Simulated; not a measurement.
Write the native input for the program that does the following.

```yaml
Task: density of states
Functional: PBEsol
Potentials_or_basis: all-electron LAPW, scalar-relativistic
Cutoff: 406 eV (chosen from the basis error)
Basis_error_allowed: 0.002 eV/atom
k_mesh: 10 × 10 × 5
Occupations: fermi-dirac, width 0.05 eV
Spin: no spin polarisation
Hubbard_terms: Cu d U = 2 eV
```

The system is CuO (Tenorite).

```
Cu O
1.0
     2.34185   -1.71130    0.00000
     2.34185    1.71130    0.00000
    -0.85003    0.00000    5.05787
Cu O
2 2
Direct
  0.50000 0.00000 0.50000
  0.00000 0.50000 0.00000
  0.41840 0.58160 0.75000
  0.58160 0.41840 0.25000
```

These files were run (other wordings do the same):

input.yaml

```yaml
crystal:
  lattice:
    - [2.34185, -1.7113, 0.0]
    - [2.34185, 1.7113, 0.0]
    - [-0.8500274268, 0.0, 5.0578693947]
  atoms:
    - { symbol: Cu, position: [0.5, 0.0, 0.5] }
    - { symbol: Cu, position: [0.0, 0.5, 0.0] }
    - { symbol: O, position: [0.4184, 0.5816, 0.75] }
    - { symbol: O, position: [0.5816, 0.4184, 0.25] }
kpoints:
  mp_grid: { grid: [10, 10, 5] }
scf:
  occupations: { method: fermi_dirac, width: 0.05 }
hamiltonian:
  xc: pbesol
  pseudopotentials: { kind: all_electron, lapw: { basis_error: 0.002 } }
  hubbard:
    sites: [{ species: Cu, l: d, u_eff: 2 }]
    double_counting: fll
    projectors: ortho-atomic
output:
  forces: true
  stress: true
  eigenvalues: true
  dos: { projected: false, de: 0.1, e_range: [-20, 6] }
```

Potentials or basis: all-electron LAPW, scalar-relativistic.

Launch:

```sh
$ dft run input.yaml --threads 2 --pin off --max-ram 8192MiB --backend cpu --events-out ev --progress --plain --runs-dir out
```

It gave:

The pressure is -1.9 GPa and the largest force is 0.308 eV/Å. The band gap on the k mesh is none (metal or under the smearing width).

Caveat: U is the effective U less J, on atomic orbitals that reach past the spheres; the run has no spin polarisation; U without spin polarisation on a metal has little footing; the density of states is complete only up to the lowest level of the last band computed.

It took 28 s on 2 threads of Intel(R) Xeon(R) 6975P-C (Granite Rapids), on a shared host, peak memory 0.94 GiB.
